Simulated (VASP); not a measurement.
**BeSe: band structure with HSE03**

BeSe:

```
CELL_PARAMETERS angstrom
0.00000 2.53500 2.53500
2.53500 0.00000 2.53500
2.53500 2.53500 0.00000
ATOMIC_POSITIONS crystal
Se 0.75000 0.75000 0.75000
Be 0.00000 0.00000 0.00000
```

```
Program                            : VASP 6.6.1
Task                               : band structure
Functional                         : HSE03
Potentials or basis                : VASP PAW PBE potentials, release 64 (Se, Be)
Cutoff                             : 520 eV
k mesh                             : 6 × 6 × 6
Occupations                        : gaussian, width 0.02 eV
Spin                               : no spin polarisation
Ladder                             : gaps
Grid for exact exchange (PRECFOCK) : Fast
Further INCAR settings             : ALGO = Normal; EDIFF = 1e-07
```

```yaml
Pressure: 4.0 GPa
Band_gap_on_the_k_mesh: 3.19 eV, indirect (least direct gap 5.61 eV)
Band_gap_along_the_path: 3.19 eV, indirect (least direct gap 5.61 eV)
```

Levels at the corners of the path, in eV from the valence-band top:
```
point  band 1  band 2  band 3  band 4  band 5  band 6  band 7  band 8
    Γ  -15.32    0.00    0.00    0.00    5.61    5.86    5.86    5.86
    X  -13.13   -5.76   -3.01   -3.01    3.19    4.88   13.40   13.40
    X  -13.13   -5.76   -3.01   -3.01    3.19    4.88   13.40   13.40
    W  -13.09   -4.99   -4.32   -3.72    6.95    8.25    8.32    9.28
    W  -13.09   -4.99   -4.32   -3.72    6.95    8.25    8.32    9.28
    K  -13.15   -5.28   -4.55   -2.51    4.42    7.77   11.08   11.58
    K  -13.15   -5.28   -4.55   -2.51    4.42    7.77   11.08   11.58
    Γ  -15.32    0.00    0.00    0.00    5.61    5.86    5.86    5.86
    Γ  -15.32    0.00    0.00    0.00    5.61    5.86    5.86    5.86
    L  -13.70   -6.48   -1.22   -1.22    5.31    6.84    6.84   11.10
    L  -13.70   -6.48   -1.22   -1.22    5.31    6.84    6.84   11.10
    U  -13.15   -5.28   -4.55   -2.51    4.42    7.77   11.08   11.58
    U  -13.15   -5.28   -4.55   -2.51    4.42    7.77   11.08   11.58
    W  -13.09   -4.99   -4.32   -3.72    6.95    8.25    8.32    9.28
    W  -13.09   -4.99   -4.32   -3.72    6.95    8.25    8.32    9.28
    L  -13.70   -6.48   -1.22   -1.22    5.31    6.84    6.84   11.10
    L  -13.70   -6.48   -1.22   -1.22    5.31    6.84    6.84   11.10
    K  -13.15   -5.28   -4.55   -2.51    4.42    7.77   11.08   11.58
    U  -13.15   -5.28   -4.55   -2.51    4.42    7.77   11.08   11.58
    X  -13.13   -5.76   -3.01   -3.01    3.19    4.88   13.40   13.40
```

It took 2.1 min on 4 MPI ranks on Intel(R) Xeon(R) 6975P-C (Granite Rapids), with other jobs on the host, peak memory 0.29 GiB a rank.

Caveat: the PAW data sets were made with another functional, which shifts forces and pressure a little.
